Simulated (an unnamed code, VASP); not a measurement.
CuNi: VASP beside the unnamed code

INCAR

```
PREC = Accurate
ENCUT = 520
EDIFF = 1E-7
ISMEAR = 0
SIGMA = 0.15
LREAL = False
LASPH = True
NELM = 100
ALGO = Fast
ISIF = 2
LWAVE = False
LCHARG = False
GGA = PS
NBANDS = 18
```

KPOINTS

```
regular mesh
0
Gamma
  24 24 14
```

POSCAR

```
CuNi
1.0
    2.4715642062      0.0000000000      0.0000000000
   -1.2357821031      2.1404373897      0.0000000000
    0.0000000000      0.0000000000      4.0999737000
Cu Ni
1 1
Direct
    0.0000000000      0.0000000000      0.5000000000
    0.6666666667      0.3333333333      0.0000000000
```

Input for the unnamed code:

```yaml
crystal:
  lattice:
    - [2.4715642062, 0.0, 0.0]
    - [-1.2357821031, 2.1404373897, 0.0]
    - [0.0, 0.0, 4.0999737]
  atoms:
    - { symbol: Cu, position: [0.0, 0.0, 0.5] }
    - { symbol: Ni, position: [0.6666666667, 0.3333333333, 0.0] }
basis:
  ecutwfc: 420
kpoints:
  mp_grid: { grid: [24, 24, 14] }
hamiltonian:
  xc: pbesol
scf:
  occupations: { method: gaussian, width: 0.15 }
output:
  forces: true
  stress: true
  eigenvalues: true
```

The cell comes from a database or a generator and needn't be the stable form of this composition.

Alike in both runs: task single point; functional PBEsol; k mesh 24 × 24 × 14; occupations gaussian, width 0.15 eV; no spin polarisation.

|  | VASP | unnamed code |
| --- | --- | --- |
| version | VASP 6.6.1 | unnamed code |
| potentials or method | VASP PAW PBE potentials, release 64 (Cu, Ni) | scalar-relativistic, plane waves, PAW |
| plane-wave cutoff (eV) | 520 | 420 |
| valence electrons in the cell | 21 | 37 |

|  | VASP | unnamed code | unnamed code less VASP |
| --- | --- | --- | --- |
| gap on the k mesh at the Fermi level (eV) | none | none | - |
| pressure (GPa) | -0.7 | -1.2 | -0.51 |
| largest component of the traceless stress (GPa) | 0.17 | 0.25 | +0.081 |

A gap of «none» marks a metal or a gap that the smearing closes. The functional is the same, so the differences come from potentials, cutoffs and numerics. The two sets of potentials don't hold the same shells in valence.

Caveats: the PAW data sets were made with another functional, which shifts forces and pressure a little (VASP). Spin polarisation is off, so any magnetic state and its effect on volume and gap are missing.

How long it took:

|  | VASP | unnamed code |
| --- | --- | --- |
| wall time | not given | 29 s |
| run on | 1 core | 1 thread |
| processor | Intel Xeon Platinum 8488C (Sapphire Rapids) | not recorded |
| launch command | `mpirun -np 1 vasp_std > vasp.out` | `dft run input.yaml --threads 1 --pin off --max-ram 1228MiB --backend cpu --events-out ev --progress --plain --runs-dir out` |

Each run was timed once on a shared host, so it is rough. A run may also have computed things that aren't shown. The unnamed code was a development build.
